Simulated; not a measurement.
SiO2 (P4_2/mnm), a vibration from a frozen displacement

Computed with DFT r2SCAN, scalar-relativistic, plane waves, PAW. Settings: plane waves to 500 eV, k-mesh 6×6×8 (Γ-centred), Gaussian smearing 0.05 eV. No spin polarisation. Energies are free energies at this smearing, counted from the undisturbed cell; pressure is positive in compression.

Zero of the scan (relaxed at this level; this rutile-type form isn't the usual structure):

```
CELL_PARAMETERS angstrom
4.18541 0.00000 0.00000
0.00000 4.18541 0.00000
0.00000 0.00000 2.66874
ATOMIC_POSITIONS crystal
Si 0.50000 0.50000 0.50000
Si 0.00000 0.00000 0.00000
O 0.69389 0.69389 0.00000
O 0.19389 0.80611 0.50000
O 0.30611 0.30611 0.00000
O 0.80611 0.19389 0.50000
```

Atom 3 (O) is moved by x along the Cartesian unit vector (-0.707, -0.707, 0.000); the cell and all other atoms stay fixed. The cell's volume is 46.75 Å³; the moved atoms weigh 15.999 u together and the others 104.167 u.

| x (Å) | ΔE (meV/cell) | total force on the moved atoms along the move (eV/Å) | pressure (GPa) |
| --- | --- | --- | --- |
| -0.2000 | 711.50 | 7.5127 | 1.8224 |
| -0.1333 | 306.35 | 4.7134 | -0.3758 |
| -0.0667 | 75.14 | 2.2715 | -0.9244 |
| 0.0000 | 0.00 | -0.0017 | -0.0108 |
| 0.0333 | 18.58 | -1.1137 | 0.9504 |
| 0.0667 | 74.42 | -2.2311 | 2.2342 |
| 0.1000 | 167.43 | -3.3581 | 3.8220 |
| 0.1333 | 298.30 | -4.5065 | 5.7082 |
| 0.1667 | 468.45 | -5.6877 | 7.8922 |
| 0.2000 | 677.95 | -6.9009 | 10.3547 |

**Question.** What frequency belongs to this motion?

**Answer.** The force constant is k = −dF/dx = 33.622 eV/Å², from the parabola through x = -0.0667, 0 and 0.0333. In every cell the moved atoms swing against the rest, so the mass is μ = m₁m₂/(m₁ + m₂) = 13.869 u, and ν̃ = 521.5 cm⁻¹ × √(|k|/μ) = 812 cm⁻¹. The pattern needn't be a normal mode: ν̃² is then a weighted mean of the squared nonzero frequencies at the zone centre of this cell, taken without macroscopic field, so it lies between the lowest and the highest of them.

**Question.** How far does the harmonic law reach?

**Answer.** At x = -0.200 Å, kx²/2 = 672.45 meV against the computed 711.50 meV (+5.8 %): the well is still close to harmonic there.

Cost: 10 of the runs behind this (r2SCAN single point; inputs of 6 atoms) took 4.7 to 9.7 s of wall time each (median 6.8 s), on 1 to 2 threads of Intel Xeon 6975P-C (Granite Rapids) or virtual AMD Turin (Zen 5). Launch command of the longest: `dft run input.yaml --threads 1 --pin off --max-ram 2560MiB --backend cpu --events-out ev --progress --plain --runs-dir out`. The hosts were shared, so the times are rough. The program was a development build.
